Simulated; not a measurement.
## WO$_{3}$: where the heat goes in a short trajectory

Theory: DFT PBEsol, scalar-relativistic, plane waves, PAW. The runs took a 420 eV cutoff, a shifted (0.5, 0.5, 0.5 steps) 2×2×2 mesh and Fermi–Dirac smearing (0.02 eV). The mesh is coarse. Spin–orbit coupling is left out, which can shift energies with elements as heavy as these. No spin polarisation.

16 atoms start on the lattice sites below (V = 220.6 Å³, 1.00 times the source cell's; static pressure -1.27 GPa, largest force component 0.00 eV/Å) with velocities drawn for 200 K; Langevin thermostat aiming at the same temperature, fixed cell, 111 steps of 4 fs.

```
CELL_PARAMETERS angstrom
-3.80620 3.80620 3.80620
3.80620 -3.80620 3.80620
3.80620 3.80620 -3.80620
ATOMIC_POSITIONS crystal
W 0.00000 0.00000 0.00000
W 0.50000 0.50000 0.00000
W 0.50000 0.00000 0.50000
W 0.00000 0.50000 0.50000
O 0.25000 0.25000 0.00000
O 0.75000 0.75000 0.00000
O 0.75000 0.25000 0.50000
O 0.25000 0.75000 0.50000
O 0.25000 0.00000 0.25000
O 0.75000 0.50000 0.25000
O 0.75000 0.00000 0.75000
O 0.25000 0.50000 0.75000
O 0.00000 0.25000 0.25000
O 0.50000 0.75000 0.25000
O 0.50000 0.25000 0.75000
O 0.00000 0.75000 0.75000
```

| t (fs) | T (K) | kinetic energy (meV/atom) | potential energy over the first frame (meV/atom) | P with the kinetic part (GPa) |
| --- | --- | --- | --- | --- |
| 0.0 | 188 | 24.2 | 0.0 | -1.08 |
| 32.0 | 261 | 33.7 | -6.5 | -0.32 |
| 64.0 | 249 | 32.2 | -11.0 | 0.92 |
| 96.0 | 233 | 30.1 | -5.3 | 2.55 |
| 128.0 | 263 | 34.0 | -15.0 | 0.82 |
| 160.0 | 213 | 27.5 | -16.3 | 1.17 |
| 192.0 | 174 | 22.4 | -11.1 | 0.29 |
| 224.0 | 219 | 28.3 | -18.6 | 0.21 |
| 256.0 | 220 | 28.4 | -19.3 | 0.21 |
| 288.0 | 217 | 28.1 | -12.6 | -0.24 |
| 320.0 | 241 | 31.1 | -5.2 | 1.93 |
| 352.0 | 318 | 41.1 | -6.5 | 1.74 |
| 384.0 | 259 | 33.5 | -15.2 | -1.68 |
| 416.0 | 184 | 23.8 | -13.9 | -2.22 |

T counts 3N degrees of freedom. Means over every step of the second half, not only the rows shown: T = 223 K, kinetic energy 28.8 meV/atom, potential energy -12.5 meV/atom, P = -0.38 GPa.

Problem. Does the potential energy follow equipartition for harmonic vibrations?

Solution. In a harmonic crystal each vibration holds as much potential as kinetic energy on average; T is counted on all 3N degrees of freedom here, and the thermostat also drives the centre of mass, which has no potential energy, so the share is (N − 1)/N of the kinetic energy, 27.0 meV/atom. The run has -12.5, a ratio of -0.46. The deficit can mean that slow modes haven't yet taken up their share, that the thermostat is still feeding kinetic energy, or that the atoms found a lower arrangement than the start. The time step adds a little: a Verlet scheme lowers a mode's mean kinetic energy against its potential energy by the factor 1 − (ωΔt)²/4. So short a run gives a rough mean.

Problem. Split the rise of pressure into the kinetic part and the rest. Can a thermal Grüneisen parameter be estimated?

Solution. The program counts the kinetic part as N k_B T/V = 0.22 GPa. The pressure lies 0.89 GPa over the static one in all, so the forces add 0.67 GPa. The potential energy lies far under its harmonic share, so slow or unstable modes may dominate and no γ is drawn.

Cost: 1 run of about 6.2 core-minutes (earlier runs that led there not counted), on Intel Xeon 6975P-C (Granite Rapids) (shared hosts).